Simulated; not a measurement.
# InGaAs2: hydrostatic pressure series

Theory: DFT PBEsol, scalar-relativistic, plane waves, PAW. (420 eV cutoff, 12×12×12 k-mesh, Gaussian smearing of 0.10 eV, no spin polarisation)

Reference structure (relaxed):

```xyz
4
Lattice="2.0765 1.1989 6.8080 -2.0765 1.1989 6.8080 0.0000 -2.3977 6.8080" Properties=species:S:1:pos:R:3 pbc="T T T"
In    0.0000    0.0000   12.7517
Ga    0.0000    0.0000    2.5528
As    0.0000    0.0000    0.1076
As    0.0000    0.0000   10.1179
```

Cell and atoms are relaxed at each pressure within the symmetry of the start, at zero temperature, so transitions that lower the symmetry aren't seen. The k-mesh given is that at zero pressure and may differ at others. Gaps are Kohn–Sham gaps over the whole zone.

Question: Give the structure at 90 GPa.

Answer:
```xyz
4
Lattice="1.2821 0.7402 9.0771 -1.2821 0.7402 9.0771 0.0000 -1.4805 9.0771" Properties=species:S:1:pos:R:3 pbc="T T T"
In    0.0000    0.0000   16.4808
Ga    0.0000    0.0000    2.8957
As    0.0000    0.0000    0.6433
As    0.0000    0.0000   14.0192
```
Symmetry: R3m, No. 160, trigonal system. The conventional cell has a = 2.564 Å, b = 2.564 Å, c = 27.231 Å, α = 90.00°, β = 90.00°, γ = 120.00°. In (site symmetry 3m) has 4 As at 2.46 to 2.75 Å and 6 In at 2.56 Å as nearest neighbours. Ga (site symmetry 3m) is surrounded by 4 As at 2.25 to 2.53 Å and 6 Ga at 2.56 Å. Around As (site symmetry 3m) lie 1 Ga at 2.25 Å and 6 As at 2.56 Å. As (site symmetry 3m) is surrounded by 1 In at 2.46 Å and 3 Ga at 2.53 Å and 6 As at 2.56 Å.

Timing: 10 of the runs behind this (inputs of 4 atoms) took 18 s to 5.5 min of wall time each (median 69 s), on one thread of AMD EPYC 9R45 (Zen 5). For example: PBEsol cell relaxation, 1.8 min. Launch command: `dft run input.yaml --threads 1 --pin off --max-ram 2560MiB --backend cpu --events-out ev --progress --plain --runs-dir out`. The hosts were shared, and the program was a development build.
